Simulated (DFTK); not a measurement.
# HfS2 (P-3m1) in DFTK: settings compared

One crystal, HfS2, is run at these levels: r2SCAN, LDA, PBEsol, TASK; tasks: band structure, equation of state.

Program: DFTK 0.8.2. These are calculated values, not measurements. Logs are shortened: lines on timing, memory, paths and dates and some standing lists are left out, and cuts for length are marked.

**What was measured.**

“Stress-Tuned Optical Transitions in Layered 1T-MX2 (M= Hf, Zr, Sn; X= S, Se) Crystals”, 2022, arxiv:2210.12074 quotes, for a bulk crystal of HfS2: band gap 1.96 eV (indirect).

The results are compared with them further down.

### 1 Starting point

The structure is trigonal, space group P-3m1 (No. 164). Conventional cell: a = 3.640 Å, b = 3.640 Å, c = 6.056 Å, α = 90.00°, β = 90.00°, γ = 120.00°. Hf (site symmetry -3m) is surrounded by 6 S at 2.54 Å. Around S (site symmetry 3m) lie 3 Hf at 2.54 Å.

The cell is a database's computed one.

### 2 Band structure, r2SCAN

run.jl

```julia
using DFTK
using PseudoPotentialData
using Unitful, UnitfulAtomic
using LinearAlgebra, Printf
include("save.jl")
disable_threading()

lines     = readlines("POSCAR")
lattice   = austrip(1u"Å") * parse(Float64, lines[2]) * hcat([parse.(Float64, split(l)) for l in lines[3:5]]...)
symbols   = vcat([fill(Symbol(s), parse(Int, n)) for (s, n) in zip(split(lines[6]), split(lines[7]))]...)
positions = [parse.(Float64, split(l)[1:3]) for l in lines[9:8+length(symbols)]]
pseudopotentials = PseudoFamily("cp2k.nc.sr.pbe.v0_1.largecore.gth")
elements = Dict(s => ElementPsp(s, pseudopotentials) for s in unique(symbols))
atoms    = [elements[s] for s in symbols]

build_model(lattice, positions; symmetries=true) =
    model_DFT(lattice, atoms, positions;
              functionals=r2SCAN(),
              temperature=austrip(0.05u"eV"),
              smearing=Smearing.FermiDirac(),
              symmetries)
Ecut  = 52.0  # hartree
kgrid = [5, 5, 3]
tol   = 1e-6
to_GPa = ustrip(uconvert(u"GPa", 1u"hartree/bohr^3"))

model = build_model(lattice, positions)
basis = PlaneWaveBasis(model; Ecut, kgrid)
display(basis)
scfres = self_consistent_field(basis;
                               tol,
                               nbandsalg=AdaptiveBands(model; n_bands_converge=17))
display(scfres.energies)
@printf "Fermi level: %.6f eV\n" ustrip(auconvert(u"eV", something(scfres.εF, NaN)))
forces = compute_forces_cart(scfres)
println("Forces (eV/Å)")
for (s, f) in zip(symbols, forces)
    @printf "%-3s %12.6f %12.6f %12.6f\n" s ustrip.(auconvert.(u"eV/Å", f))...
end
stress = compute_stresses_cart(scfres)
println("Stress (GPa)")
display(round.(stress * to_GPa; digits=4))
println("Levels at the first k-point (eV): ", round.(ustrip.(auconvert.(u"eV", scfres.eigenvalues[1][1:scfres.n_bands_converge])); digits=4))
save_scf!(scfres; forces, stress)

points = Dict("G" => [0.0, 0.0, 0.0], "A" => [0.0, 0.0, 0.5], "H" => [0.3333333333, 0.3333333333, 0.5], "K" => [0.3333333333, 0.3333333333, 0.0], "L" => [0.5, 0.0, 0.5], "M" => [0.5, 0.0, 0.0])
segments = [("G", "M", 6), ("M", "K", 4), ("K", "G", 7), ("G", "A", 3), ("A", "L", 6), ("L", "H", 4), ("H", "A", 7), ("L", "M", 3), ("K", "H", 3)]
kcoords = vcat([[points[a] + t * (points[b] - points[a]) for t in range(0, 1, n)] for (a, b, n) in segments]...)
bands = compute_bands(scfres, ExplicitKpoints(kcoords); n_bands=19, tol=1e-5)
for (k, ε) in zip(bands.basis.kpoints, bands.eigenvalues)
    @printf "%d %8.4f %8.4f %8.4f " k.spin k.coordinate...
    println(join([@sprintf("%9.4f", e) for e in ustrip.(auconvert.(u"eV", ε .- scfres.εF))]))
end
results["band_energies"] = rows(bands.eigenvalues); results["band_kpoints"] = rows(kcoords)
```

POSCAR

```
HfS2
1.0
    3.6396641800      0.0000000000      0.0000000000
   -1.8198320900      3.1520416411      0.0000000000
    0.0000000000      0.0000000000      6.0555624700
Hf S
1 2
Direct
    0.0000000000      0.0000000000      0.0000000000
    0.3333333333      0.6666666667      0.2360479500
    0.6666666667      0.3333333333      0.7639520500
```

Potentials or basis: cp2k.nc.sr.pbe.v0_1.largecore.gth (PBE, GTH).

Command:

```sh
> julia --threads=1 run.jl  # save.jl only writes the numbers to a file and isn't shown; printed stress counts tension as positive; times include loading and compiling
```

Log:

```text
PlaneWaveBasis discretization:

    Ecut                 : 52.0 Ha
    fft_size             : (48, 48, 80), 184320 total points
    kgrid                : MonkhorstPack([5, 5, 3])
    num.   red. kpoints  : 75
    num. irred. kpoints  : 12

    Discretized Model(mgga_x_r2scan+mgga_c_r2scan, 3D):
        lattice (in Bohr)    : [6.87797   , -3.43898  , 0         ]
                               [0         , 5.9565    , 0         ]
                               [0         , 0         , 11.4434   ]
        unit cell volume     : 468.82 Bohr³

        atoms                : HfS₂
        pseudopot. family    : PseudoFamily("cp2k.nc.sr.pbe.v0_1.largecore.gth")

        num. electrons       : 24
        spin polarization    : none
        temperature          : 0.0018375 Ha
        smearing             : DFTK.Smearing.FermiDirac()

        terms                : Kinetic()
                               AtomicLocal()
                               AtomicNonlocal()
                               Ewald(nothing)
                               PspCorrection()
                               Hartree()
                               Xc(mgga_x_r2scan, mgga_c_r2scan)
                               Entropy()
n     Energy            log10(ΔE)   log10(Δρ)   log10(Δτ)   Diag   Δtime
---   ---------------   ---------   ---------   ---------   ----   ------
  1   -68.55457498668                    0.10        0.63    6.2    29.5s
┌ Warning: Exchange-correlation term: the kinetic energy density τ is smaller than the von Weizsäcker kinetic energy density τ_W somewhere. This can lead to unphysical results. This can be caused by pseudopotentials without a non-linear core correction for τ, a too small Ecut value or an unphysical initial guess for τ. This message is only logged once.
└ @ DFTK xc.jl:436
  2   -69.75834824806        0.08       -0.14       -0.14    3.7    19.9s
  3   -69.92210161548       -0.79       -0.68       -0.46    5.7    25.6s
  4   -69.94369580260       -1.67       -1.11       -0.92    4.3    19.9s
  5   -69.94502120969       -2.88       -1.54       -1.17    4.0    17.8s
  6   -69.94544831495       -3.37       -1.84       -1.51    2.4    16.7s
  7   -69.94556036407       -3.95       -2.77       -2.19    2.0    13.0s
  8   -69.94556652147       -5.21       -3.27       -2.54    3.2    17.7s
  9   -69.94556670351       -6.74       -3.60       -3.96    2.5    19.3s
 10   -69.94556678019       -7.12       -4.21       -3.67    2.5    16.5s
 11   -69.94556678582       -8.25       -4.50       -4.58    2.9    17.0s
 12   -69.94556678653       -9.15       -4.57       -5.19    1.8    22.4s
 13   -69.94556678707       -9.27       -5.52       -4.79    2.2    18.2s
 14   -69.94556678710      -10.64       -5.63       -5.38    4.2    20.6s
 15   -69.94556678710      -11.43       -5.80       -6.62    1.0    14.1s
 16   -69.94556678710      -11.47       -6.75       -6.15    2.0    14.9s
Energy breakdown (in Ha):
    Kinetic             23.5376760
    AtomicLocal         -50.3088152
    AtomicNonlocal      -6.6741447
    Ewald               -46.5583702
    PspCorrection       2.3402721
    Hartree             18.3942036
    Xc                  -10.6763884
    Entropy             -0.0000000

    total               -69.945566787104
Fermi level: 4.639588 eV
Forces (eV/Å)
Hf      0.000000    -0.000000     0.000000
S       0.000000    -0.000000    -0.038508
S      -0.000000     0.000000     0.038508
Stress (GPa)
3×3 StaticArraysCore.SMatrix{3, 3, Float64, 9} with indices SOneTo(3)×SOneTo(3):
  1.2767   0.0      0.0
  0.0      1.2767  -0.0
 -0.0     -0.0      1.7943
Levels at the first k-point (eV): [-58.6701, -27.861, -27.7452, -27.7452, -9.7546, -8.0853, -0.765, 1.0063, 1.0063, 3.7458, 3.7479, 3.7479, 6.3165, 6.3165, 7.0526, 9.861, 9.861]
1   0.0000   0.0000   0.0000  -63.3097 -32.5006 -32.3848 -32.3848 -14.3941 -12.7249  -5.4046  -3.6333  -3.6333  -0.8938  -0.8916  -0.8916   1.6769   1.6769   2.4130   5.2214   5.2214   5.3917   5.6413
1   0.1000   0.0000   0.0000  -63.3083 -32.4969 -32.4036 -32.3889 -14.2770 -12.7443  -5.2630  -3.7783  -3.5737  -1.5725  -1.1492  -0.8286   1.7007   2.0101   2.5707   4.7890   5.1759   5.8780   6.5327
1   0.2000   0.0000   0.0000  -63.3067 -32.4872 -32.4524 -32.3999 -13.9564 -12.7934  -4.8809  -4.0199  -3.4340  -2.8468  -1.6149  -0.9491   1.4927   2.6531   2.9874   4.8312   5.2220   6.9633   7.6025
1   0.3000   0.0000   0.0000  -63.3050 -32.5130 -32.4740 -32.4133 -13.5348 -12.8389  -4.6812  -4.0107  -3.8009  -3.3171  -1.9606  -1.4963   1.2084   3.2191   3.4944   5.4420   5.5462   7.1989   7.9938
1   0.4000   0.0000   0.0000  -63.3032 -32.5606 -32.4642 -32.4242 -13.2212 -12.8008  -5.3173  -3.8734  -3.4735  -3.2967  -2.2058  -2.0980   1.0108   3.6375   3.8447   5.7674   5.9619   7.1638   7.3012
1   0.5000   0.0000   0.0000  -63.3025 -32.5787 -32.4604 -32.4283 -13.1502 -12.7215  -5.6336  -3.7323  -3.3098  -3.1876  -2.6053  -2.1197   0.9428   3.8198   3.8454   6.1166   6.1458   6.3859   7.8120
1   0.5000   0.0000   0.0000  -63.3025 -32.5787 -32.4604 -32.4283 -13.1502 -12.7215  -5.6336  -3.7323  -3.3098  -3.1876  -2.6053  -2.1197   0.9428   3.8198   3.8454   6.1166   6.1458   6.3859   7.8120
1   0.4444   0.1111   0.0000  -63.3031 -32.5710 -32.4594 -32.4429 -13.0916 -12.7395  -5.4977  -3.9562  -3.1881  -3.1489  -2.6450  -2.4961   1.4171   3.6742   3.6820   5.6010   6.0949   7.2804   7.6968
1   0.3889   0.2222   0.0000  -63.3019 -32.5495 -32.4791 -32.4572 -12.9537 -12.7866  -5.1272  -4.2223  -3.7072  -3.0192  -2.9150  -2.4150   2.1062   3.3760   3.5422   5.2286   5.8698   7.3502   8.6040
1   0.3333   0.3333   0.0000  -63.3027 -32.5185 -32.5185 -32.4560 -12.8426 -12.8426  -4.7652  -4.3093  -4.3093  -2.8659  -2.8659  -2.4825   2.2957   3.4353   3.4353   5.3704   5.3704   7.2398   9.9076
1   0.3333   0.3333   0.0000  -63.3027 -32.5185 -32.5185 -32.4560 -12.8426 -12.8426  -4.7652  -4.3093  -4.3093  -2.8659  -2.8659  -2.4825   2.2957   3.4353   3.4353   5.3704   5.3704   7.2398   9.9076
1   0.2778   0.2778   0.0000  -63.3026 -32.5409 -32.4839 -32.4577 -12.8904 -12.8808  -4.9262  -4.2334  -3.9205  -3.0769  -2.9445  -2.2640   2.2613   3.1640   3.5952   5.0471   6.0627   7.2670   8.9867
1   0.2222   0.2222   0.0000  -63.3032 -32.5336 -32.4661 -32.4487 -13.1568 -12.8818  -4.7038  -4.1533  -3.7256  -3.3338  -2.8766  -1.8057   2.0854   2.8045   3.8857   4.7399   6.5564   7.4170   8.7217
1   0.1667   0.1667   0.0000  -63.3059 -32.4974 -32.4762 -32.4213 -13.5681 -12.8450  -4.4371  -4.1229  -3.8482  -3.1895  -2.4248  -1.2877   1.9555   2.4375   3.7538   4.6051   5.8220   8.1197   8.3011
1   0.1111   0.1111   0.0000  -63.3067 -32.4879 -32.4463 -32.4009 -13.9849 -12.7898  -4.9062  -3.9975  -3.4953  -2.6159  -1.7687  -0.9020   1.9658   2.0921   3.1010   4.8671   4.9691   7.0576   7.7315
1   0.0556   0.0556   0.0000  -63.3087 -32.4972 -32.4021 -32.3888 -14.2855 -12.7430  -5.2732  -3.7678  -3.5798  -1.5110  -1.1565  -0.8299   1.7978   1.8873   2.5712   4.8262   5.1238   5.8783   6.4845
1   0.0000   0.0000   0.0000  -63.3097 -32.5006 -32.3848 -32.3848 -14.3941 -12.7249  -5.4046  -3.6333  -3.6333  -0.8938  -0.8916  -0.8916   1.6769   1.6769   2.4130   5.2214   5.2214   5.3917   5.6413
1   0.0000   0.0000   0.0000  -63.3097 -32.5006 -32.3848 -32.3848 -14.3941 -12.7249  -5.4046  -3.6333  -3.6333  -0.8938  -0.8916  -0.8916   1.6769   1.6769   2.4130   5.2214   5.2214   5.3917   5.6413
1   0.0000   0.0000   0.2500  -63.3101 -32.5007 -32.3848 -32.3848 -14.3193 -12.8568  -5.0178  -3.6199  -3.6199  -1.6339  -0.9363  -0.9363   1.6613   1.6613   2.5963   5.3756   5.3756   5.7458   6.1920
1   0.0000   0.0000   0.5000  -63.3101 -32.5008 -32.3848 -32.3848 -14.2309 -13.0002  -4.4651  -3.6062  -3.6062  -2.4542  -0.9804  -0.9804   1.6456   1.6456   2.6933   5.5423   5.5423   5.9601   7.3271
1   0.0000   0.0000   0.5000  -63.3101 -32.5008 -32.3848 -32.3848 -14.2309 -13.0002  -4.4651  -3.6062  -3.6062  -2.4542  -0.9804  -0.9804   1.6456   1.6456   2.6933   5.5423   5.5423   5.9601   7.3271
1   0.1000   0.0000   0.5000  -63.3087 -32.4970 -32.4036 -32.3890 -14.1152 -13.0032  -4.3622  -3.9638  -3.5500  -2.0607  -1.6025  -1.2224   1.6562   1.9885   2.9616   4.9284   5.4306   6.6755   7.5591
1   0.2000   0.0000   0.5000  -63.3051 -32.4872 -32.4524 -32.3999 -13.8023 -13.0074  -4.4290  -4.1541  -3.4281  -2.6858  -1.6424  -1.6031   1.4278   2.6729   3.4199   4.5098   5.2927   7.3594   7.9105
1   0.3000   0.0000   0.5000  -63.3039 -32.5130 -32.4741 -32.4133 -13.4191 -12.9732  -4.8141  -4.3291  -3.3582  -3.0369  -1.9039  -1.6141   1.1038   3.2792   3.6027   5.0430   5.3665   6.7261   7.3867
1   0.4000   0.0000   0.5000  -63.3038 -32.5606 -32.4643 -32.4242 -13.2312 -12.7807  -5.4364  -4.3316  -3.3890  -2.9587  -1.9545  -1.7845   0.8855   3.6625   3.7681   5.5902   5.8046   6.2954   6.6904
1   0.5000   0.0000   0.5000  -63.3027 -32.5787 -32.4605 -32.4283 -13.2084 -12.6438  -5.7266  -4.2006  -3.4199  -3.0891  -1.9434  -1.7485   0.8048   3.8015   3.8950   5.4994   5.7092   6.3240   7.3400
1   0.5000   0.0000   0.5000  -63.3027 -32.5787 -32.4605 -32.4283 -13.2084 -12.6438  -5.7266  -4.2006  -3.4199  -3.0891  -1.9434  -1.7485   0.8048   3.8015   3.8950   5.4994   5.7092   6.3240   7.3400
1   0.4444   0.1111   0.5000  -63.3025 -32.5710 -32.4595 -32.4429 -13.1450 -12.6719  -5.5705  -4.2759  -3.3366  -3.1178  -2.3974  -1.8640   1.2158   3.6901   3.7481   5.3530   6.0732   6.6449   7.2072
1   0.3889   0.2222   0.5000  -63.3020 -32.5495 -32.4791 -32.4573 -12.9900 -12.7469  -5.1314  -4.4002  -3.6934  -3.1197  -2.6784  -2.2213   1.9701   3.3236   3.5091   5.2589   6.5825   7.1480   7.7716
1   0.3333   0.3333   0.5000  -63.3008 -32.5185 -32.5185 -32.4560 -12.8436 -12.8436  -4.5392  -4.4586  -4.4586  -2.8862  -2.5991  -2.5991   2.4804   3.1544   3.1544   5.8536   5.8536   8.0171   8.6853
1   0.3333   0.3333   0.5000  -63.3008 -32.5185 -32.5185 -32.4560 -12.8436 -12.8436  -4.5392  -4.4586  -4.4586  -2.8862  -2.5991  -2.5991   2.4804   3.1544   3.1544   5.8536   5.8536   8.0171   8.6853
1   0.2778   0.2778   0.5000  -63.3026 -32.5408 -32.4839 -32.4578 -12.9309 -12.8390  -4.9228  -4.4835  -3.8343  -3.0724  -2.6271  -2.2860   2.3207   2.7385   3.7059   5.2091   6.4064   7.8645   7.9774
1   0.2222   0.2222   0.5000  -63.3031 -32.5336 -32.4662 -32.4487 -13.0529 -12.9870  -4.8222  -4.5641  -3.3856  -2.9494  -2.8095  -1.8334   2.2318   2.3688   3.8197   5.0208   5.8767   7.8231   8.4368
1   0.1667   0.1667   0.5000  -63.3049 -32.4973 -32.4762 -32.4213 -13.4291 -13.0088  -4.5780  -4.3481  -3.4207  -2.8395  -2.4705  -1.5297   2.1270   2.1461   3.8611   4.8135   5.0060   7.9902   8.4878
1   0.1111   0.1111   0.5000  -63.3062 -32.4880 -32.4462 -32.4010 -13.8290 -13.0090  -4.3720  -4.1690  -3.4885  -2.4599  -1.8364  -1.6000   1.9646   2.0585   3.5261   4.5893   5.0383   7.7937   7.9880
1   0.0556   0.0556   0.5000  -63.3084 -32.4973 -32.4021 -32.3888 -14.1235 -13.0030  -4.3690  -3.9433  -3.5565  -2.0787  -1.5483  -1.2294   1.7478   1.8739   2.9524   4.9700   5.4095   6.6533   7.5417
1   0.0000   0.0000   0.5000  -63.3101 -32.5008 -32.3848 -32.3848 -14.2309 -13.0002  -4.4651  -3.6062  -3.6062  -2.4542  -0.9804  -0.9804   1.6456   1.6456   2.6933   5.5423   5.5423   5.9601   7.3271
1   0.5000   0.0000   0.5000  -63.3027 -32.5787 -32.4605 -32.4283 -13.2084 -12.6438  -5.7266  -4.2006  -3.4199  -3.0891  -1.9434  -1.7485   0.8048   3.8015   3.8950   5.4994   5.7092   6.3240   7.3400
1   0.5000   0.0000   0.2500  -63.3026 -32.5787 -32.4604 -32.4284 -13.1815 -12.6805  -5.6787  -4.0219  -3.3681  -3.1318  -2.1419  -2.0286   0.8883   3.8112   3.8658   5.6369   5.9090   6.7715   7.1504
1   0.5000   0.0000   0.0000  -63.3025 -32.5787 -32.4604 -32.4283 -13.1502 -12.7215  -5.6336  -3.7323  -3.3098  -3.1876  -2.6053  -2.1197   0.9428   3.8198   3.8454   6.1166   6.1458   6.3859   7.8120
1   0.3333   0.3333   0.0000  -63.3027 -32.5185 -32.5185 -32.4560 -12.8426 -12.8426  -4.7652  -4.3093  -4.3093  -2.8659  -2.8659  -2.4825   2.2957   3.4353   3.4353   5.3704   5.3704   7.2398   9.9076
1   0.3333   0.3333   0.2500  -63.3026 -32.5185 -32.5185 -32.4560 -12.8431 -12.8431  -4.6621  -4.3893  -4.3893  -2.7282  -2.7282  -2.6769   2.3902   3.2880   3.2880   5.6035   5.6035   7.5498   9.2773
1   0.3333   0.3333   0.5000  -63.3008 -32.5185 -32.5185 -32.4560 -12.8436 -12.8436  -4.5392  -4.4586  -4.4586  -2.8862  -2.5991  -2.5991   2.4804   3.1544   3.1544   5.8536   5.8536   8.0171   8.6853
```

Wall time 11 min (1 thread of Intel Xeon Platinum 8375C at 2.90GHz (Ice Lake), shared host); peak memory 2.1 GiB.

These settings aren't checked as converged: the numbers below hold their error.

Results:

```yaml
Free_energy: -1903.3158 eV
Largest_force: 0.039 eV/Å
Band_gap_on_the_k_mesh: 1.78 eV, indirect (least direct gap 2.44 eV)
Band_gap_along_the_path: 1.63 eV, indirect (least direct gap 2.44 eV)
```

Caveat: the cutoff is short for these potentials, so energies and forces aren't converged, fitted volumes are rough and the log's stress (off by 3 to 10 GPa or more in trials) isn't used; the program warned that the kinetic-energy density falls under its von Weizsäcker bound, which can give unphysical results; the potentials were made for another functional, which shifts forces and pressure; spin-orbit coupling is left out, which moves the levels of the heavy elements; the mesh misses the band edges, which the band path finds closer together.

[end of part 1 of 2]
